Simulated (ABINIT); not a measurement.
# InP (P6_3mc) in ABINIT: reference runs

Aim: a first look at InP with PBE, on the cell as given and on a disturbed one.

Program: ABINIT 10.8.3 (patched build). These are calculated values, not measurements. Logs are shortened: lines on timing, memory, paths and dates and some standing lists are left out, and cuts for length are marked. The log counts tension as positive stress, the text compression.

### Step 1. Starting point

The structure is hexagonal, space group P6_3mc (No. 186). The conventional cell has a = 4.168 Å, b = 4.168 Å, c = 6.840 Å, α = 90.00°, β = 90.00°, γ = 120.00°. In (site symmetry 3m) is surrounded by 4 P at 2.55 to 2.56 Å. P (site symmetry 3m) has 4 In at 2.55 to 2.56 Å as nearest neighbours.

Measurements of this composition are mostly on another form, of space group No. 216.

### Step 2. Single point, PBE

The input, run.abi:

```
# Pseudopotentials
pp_dirpath "./"
pseudos "In.GGA_PBE-JTH.xml, P.GGA_PBE-JTH.xml"

# Structure
structure "poscar:POSCAR"
natom 4

# Plane-wave basis
ecut 598.650497 eV
pawecutdg 44.0

# k points
kptopt 1
ngkpt 7 7 4
nshiftk 1
shiftk 0.0 0.0 0.0

# Exchange and correlation
ixc 11

# Bands and occupations
nband 22
occopt 3
tsmear 0.05 eV

# SCF cycle
nstep 100
tolvrs 1.0e-9

# Output
iomode 3
prtwf 0
prteig 0
prtebands 0
enunit 2
prtden 1
prtvha 1
prtvclmb 1
prtpot 1
```

The input, POSCAR:

```
InP
1.0
    4.1681106533      0.0000000000      0.0000000000
   -2.0840553266      3.6096897115      0.0000000000
    0.0000000000      0.0000000000      6.8399900700
In P
2 2
Direct
    0.3333333333      0.6666666667      0.0001962500  In
    0.6666666667      0.3333333333      0.5001962500  In
    0.3333333333      0.6666666667      0.3748047500  P
    0.6666666667      0.3333333333      0.8748047500  P
```

Potentials or basis: JTH PAW PBE v2.0.

Launch:

```bash
$ abinit run.abi > log 2>&1
```

run.abo:

```text
.Version 10.8.3 of ABINIT
 Symmetries : space group P6_3 m c (#186); Bravais hP (primitive hexag.)
================================================================================
 Values of the parameters that define the memory need of the present run
     intxc =       0    ionmov =       0      iscf =      17    lmnmax =      18
     lnmax =       6     mgfft =      60  mpssoang =       3    mqgrid =    3860
     natom =       4  nloc_mem =       2    nspden =       1   nspinor =       1
    nsppol =       1      nsym =      12    n1xccc =       1    ntypat =       2
    occopt =       3   xclevel =       2
       mpw =        3446          nfft =       77760          nkpt =          24
 PAW method is used; the additional fine FFT grid is defined by:
   mgfftf=        80    nfftf =    184320
================================================================================
================================================================================

--------------------------------------------------------------------------------
------------- Echo of variables that govern the present computation ------------
--------------------------------------------------------------------------------
 -outvars: echo values of preprocessed input variables --------
            acell      1.0000000000E+00  1.0000000000E+00  1.0000000000E+00 Bohr
              amu      1.14820000E+02  3.09737620E+01
             ecut      2.20000000E+01 Hartree
           enunit           2
              ixc          11
         kptrlatt        7    0    0      0    7    0      0    0    4
          kptrlen      5.17028317E+01
            natom           4
            nband          22
            ngfft          36      36      60
          ngfftdg          48      48      80
             nkpt          24
            nstep         100
             nsym          12
           ntypat           2
           occopt           3
        pawecutdg      4.40000000E+01 Hartree
         pawxcdev           0
        prtebands           0
           prteig           0
           prtpot           1
         prtvclmb           1
           prtvha           1
            prtwf           0
            rprim      7.8765875972E+00  0.0000000000E+00  0.0000000000E+00
                      -3.9382937985E+00  6.8213249542E+00  0.0000000000E+00
                       0.0000000000E+00  0.0000000000E+00  1.2925707936E+01
          spgroup         186
           tolvrs      1.00000000E-09
           tsmear      1.83746611E-03 Hartree
            typat      1  1  2  2
           useylm           1
           xangst      3.3332672812E-11  2.4064598077E+00  1.3423480512E-03
                       2.0840553267E+00  1.2032299038E+00  3.4213373831E+00
                       3.3332672812E-11  2.4064598077E+00  2.5636607682E+00
                       2.0840553267E+00  1.2032299038E+00  5.9836558032E+00
            xcart      6.2989622659E-11  4.5475499695E+00  2.5366701825E-03
                       3.9382937986E+00  2.2737749847E+00  6.4653906383E+00
                       6.2989622659E-11  4.5475499695E+00  4.8446167316E+00
                       3.9382937986E+00  2.2737749847E+00  1.1307470700E+01
             xred      3.3333333333E-01  6.6666666667E-01  1.9625000000E-04
                       6.6666666667E-01  3.3333333333E-01  5.0019625000E-01
                       3.3333333333E-01  6.6666666667E-01  3.7480475000E-01
                       6.6666666667E-01  3.3333333333E-01  8.7480475000E-01
            znucl       49.00000   15.00000

================================================================================

 chkinp: Checking input parameters for consistency.

================================================================================
== DATASET  1 ==================================================================

--- !DatasetInfo
iteration_state: {dtset: 1, }
dimensions: {natom: 4, nkpt: 24, mband: 22, nsppol: 1, nspinor: 1, nspden: 1, mpw: 3446, }
cutoff_energies: {ecut:  22.0, pawecutdg:  44.0, }
electrons: {nelect:   3.60000000E+01, charge:   0.00000000E+00, occopt:   3.00000000E+00, tsmear:   1.83746611E-03, }
meta: {optdriver: 0, ionmov: 0, optcell: 0, iscf: 17, paral_kgb: 0, }
...

 Exchange-correlation functional for the present dataset will be:
  GGA: Perdew-Burke-Ernzerhof functional - ixc=11
  J.P.Perdew, K.Burke, M.Ernzerhof, PRL 77, 3865 (1996)

 Real(R)+Recip(G) space primitive vectors, cartesian coordinates (Bohr,Bohr^-1):
 R(1)=  7.8765876  0.0000000  0.0000000  G(1)=  0.1269585  0.0732995  0.0000000
 R(2)= -3.9382938  6.8213250  0.0000000  G(2)=  0.0000000  0.1465991  0.0000000
 R(3)=  0.0000000  0.0000000 12.9257079  G(3)=  0.0000000  0.0000000  0.0773652
 Unit cell volume ucvol=  6.9448231E+02 bohr^3
 Angles (23,13,12)=  9.00000000E+01  9.00000000E+01  1.20000000E+02 degrees

 Coarse grid specifications (used for wave-functions):

 getcut: wavevector=  0.0000  0.0000  0.0000  ngfft=  36  36  60
[... 93 lines left out ...]
    4        1.60765          1.55103324

================================================================================

 ----iterations are completed or convergence reached----

 Mean square residual over all n,k,spin=   74.971E-08; max=  12.856E-05
 reduced coordinates (array xred) for    4 atoms
       0.333333333333      0.666666666667      0.000196250000
       0.666666666667      0.333333333333      0.500196250000
       0.333333333333      0.666666666667      0.374804750000
       0.666666666667      0.333333333333      0.874804750000
 rms dE/dt=  1.5403E-04; max dE/dt=  3.1053E-04; dE/dt below (all hartree)
    1       0.000000000000      0.000000000000     -0.000214292994
    2       0.000000000000      0.000000000000     -0.000214292994
    3      -0.000000000000      0.000000000000      0.000310533760
    4      -0.000000000000     -0.000000000000      0.000310533760

 cartesian coordinates (angstrom) at end:
    1      0.00000000003333     2.40645980766667     0.00134234805124
    2      2.08405532666667     1.20322990383333     3.42133738305124
    3      0.00000000003333     2.40645980766667     2.56366076818883
    4      2.08405532666667     1.20322990383333     5.98365580318883

 cartesian forces (hartree/bohr) at end:
    1     -0.00000000000000    -0.00000000000000     0.00002030166380
    2     -0.00000000000000    -0.00000000000000     0.00002030166380
    3      0.00000000000000    -0.00000000000000    -0.00002030166380
    4      0.00000000000000     0.00000000000000    -0.00002030166380
 frms,max,avg= 1.1721171E-05 2.0301664E-05   0.000E+00  0.000E+00 -3.723E-06 h/b

 cartesian forces (eV/Angstrom) at end:
    1     -0.00000000000000    -0.00000000000000     0.00104395352636
    2     -0.00000000000000    -0.00000000000000     0.00104395352636
    3      0.00000000000000    -0.00000000000000    -0.00104395352636
    4      0.00000000000000     0.00000000000000    -0.00104395352636
 frms,max,avg= 6.0272685E-04 1.0439535E-03   0.000E+00  0.000E+00 -1.914E-04 e/A
 length scales=  1.000000000000  1.000000000000  1.000000000000 bohr
              =  0.529177210544  0.529177210544  0.529177210544 angstroms
 Fermi (or HOMO) energy (hartree) =   0.17800   Average Vxc (hartree)=  -0.33760
 Eigenvalues (hartree) for nkpt=  24  k points:
 kpt#   1, nband= 22, wtk=  0.00510, kpt=  0.0000  0.0000  0.0000 (reduced coord)
  -0.36032   -0.35623   -0.35602   -0.35602   -0.35525   -0.35525   -0.35170   -0.35170
  -0.35054   -0.35054   -0.25462   -0.19351   -0.04306    0.12843    0.12843    0.16164
   0.16545    0.16545    0.18897    0.20911    0.31048    0.31085
      occupation numbers for kpt#   1
   2.00000    2.00000    2.00000    2.00000    2.00000    2.00000    2.00000    2.00000
   2.00000    2.00000    2.00000    2.00000    2.00000    2.00000    2.00000    1.99973
   1.99783    1.99783    0.00509    0.00000    0.00000    0.00000
 prteigrs : prtvol=0 or 1, do not print more k-points.

 Fermi (or HOMO) energy (eV) =   4.84356   Average Vxc (eV)=  -9.18661
 Eigenvalues (   eV  ) for nkpt=  24  k points:
 kpt#   1, nband= 22, wtk=  0.00510, kpt=  0.0000  0.0000  0.0000 (reduced coord)
  -9.80474   -9.69358   -9.68771   -9.68771   -9.66675   -9.66675   -9.57023   -9.57023
  -9.53858   -9.53858   -6.92845   -5.26565   -1.17175    3.49488    3.49488    4.39847
   4.50220    4.50220    5.14207    5.69028    8.44847    8.45868
 prteigrs : prtvol=0 or 1, do not print more k-points.

--- !EnergyTerms
iteration_state     : {dtset: 1, }
comment             : Components of total free energy in Hartree
kinetic             :  3.29401510341818E+01
hartree             :  4.81017282168693E+01
xc                  : -1.96201261476072E+01
Ewald energy        : -8.89734515418522E+01
psp_core            :  2.70501545139038E+00
local_psp           : -1.30596839079859E+02
PAW spherical_terms :  2.59995681043722E+01
internal            : -1.29443953962505E+02
'-kT*entropy'       : -7.30374172267443E-07
total_energy        : -1.29443954692879E+02
total_energy_eV     : -3.52234944835519E+03
...

--- !EnergyTermsDC
iteration_state     : {dtset: 1, }
comment             : '"Double-counting" decomposition of free energy'
band_energy         : -7.12961369389484E+00
Ewald energy        : -8.89734515418522E+01
psp_core            :  2.70501545139038E+00
xc_dc               : -5.34762029662649E+01
PAW spherical_terms :  1.74302965293067E+01
internal            : -1.29443956221315E+02
'-kT*entropy'       : -7.30374172267443E-07
total_energy_dc     : -1.29443956951689E+02
total_energy_dc_eV  : -3.52234950982055E+03
...

--- !EnergyTermsWithPAWCore
iteration_state     : {dtset: 1, }
comment             : 'Components of total free energy, including PAW core contributions'
Total energy        : -1.24476756431378E+04
Total energy DC     : -1.24476756453966E+04
Total energy (eV)   : -3.38718509790113E+05
Total energy DC (eV): -3.38718509851579E+05
...

 Cartesian components of stress tensor (hartree/bohr^3)
  sigma(1 1)= -5.72202653E-05  sigma(3 2)=  0.00000000E+00
  sigma(2 2)= -5.72202652E-05  sigma(3 1)=  0.00000000E+00
  sigma(3 3)= -5.83260104E-05  sigma(2 1)= -5.31595830E-14

-Cartesian components of stress tensor (GPa)         [Pressure=  1.6943E+00 GPa]
- sigma(1 1)= -1.68347833E+00  sigma(3 2)=  0.00000000E+00
- sigma(2 2)= -1.68347832E+00  sigma(3 1)=  0.00000000E+00
- sigma(3 3)= -1.71601047E+00  sigma(2 1)= -1.56400893E-09

== END DATASET(S) ==============================================================
================================================================================

 -outvars: echo values of variables after computation  --------
            acell      1.0000000000E+00  1.0000000000E+00  1.0000000000E+00 Bohr
           etotal     -1.2944395695E+02
            fcart     -1.9870280329E-28 -8.2648546633E-29  2.0301663797E-05
                      -6.1961089199E-29 -3.7006811918E-30  2.0301663797E-05
                       1.1751241055E-28 -2.6521548547E-28 -2.0301663797E-05
                       1.4315148194E-28  3.5156471330E-28 -2.0301663797E-05
            rprim      7.8765875972E+00  0.0000000000E+00  0.0000000000E+00
                      -3.9382937985E+00  6.8213249542E+00  0.0000000000E+00
                       0.0000000000E+00  0.0000000000E+00  1.2925707936E+01
           strten     -5.7220265285E-05 -5.7220265195E-05 -5.8326010393E-05
                       0.0000000000E+00  0.0000000000E+00 -5.3159582967E-14
           xangst      3.3332672812E-11  2.4064598077E+00  1.3423480512E-03
                       2.0840553267E+00  1.2032299038E+00  3.4213373831E+00
                       3.3332672812E-11  2.4064598077E+00  2.5636607682E+00
                       2.0840553267E+00  1.2032299038E+00  5.9836558032E+00
             xred      3.3333333333E-01  6.6666666667E-01  1.9625000000E-04
                       6.6666666667E-01  3.3333333333E-01  5.0019625000E-01
                       3.3333333333E-01  6.6666666667E-01  3.7480475000E-01
                       6.6666666667E-01  3.3333333333E-01  8.7480475000E-01
 Calculation completed.
```

Wall time 68 s (1 thread of Arm Neoverse V1, shared host); peak memory 0.2 GiB.

Results:

| Property | Result |
| --- | --- |
| Free energy | -3522.3495 eV |
| Pressure | 1.7 GPa |
| Band gap on the k mesh | 0.64 eV, direct |
| Valence electrons inside the program's atomic spheres | In 11.23; P 1.55 |

Caveat: spin-orbit coupling is left out, which moves the levels of the heavy elements.

(Continued in part 2 of 2.)
